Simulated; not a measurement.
Crystal: SiTe2.

```
Te Si
1.0
     3.80047    0.00000    0.00000
    -1.90024    3.29130    0.00000
     0.00000    0.00000    7.07909
Te Si
2 1
Direct
  0.66667 0.33333 0.22659
  0.33333 0.66667 0.77341
  0.00000 0.00000 0.00000
```

The cell comes from a database or a generator and needn't be the stable form of this composition.

Base run:

| Quantity | Value |
| --- | --- |
| Program | unnamed code |
| Functional | LDA |
| Potentials or basis | all-electron LAPW, scalar-relativistic |
| Cutoff | 184 eV |
| Density cutoff | 735 eV |
| Basis error allowed | 0.002 eV/atom |
| k mesh | 8 × 8 × 4 |
| Occupations | fermi-dirac, width 0.05 eV |
| Spin | no spin polarisation |

Its results: pressure -2.5 GPa.

Task: The run is repeated on the same cell with these changes: functional from LDA to r2SCAN. What comes out?

Result: Pressure 0.0 GPa.

Not every run made on this cell is shown here.

Wall times with 3 atoms in the input: LDA band structure, 9.9 s; r2SCAN band structure, 11 s. They ran on 2 threads of Arm Neoverse V2. This isn't a like-for-like benchmark. The hosts were shared, so the times are rough. The program was a development build.
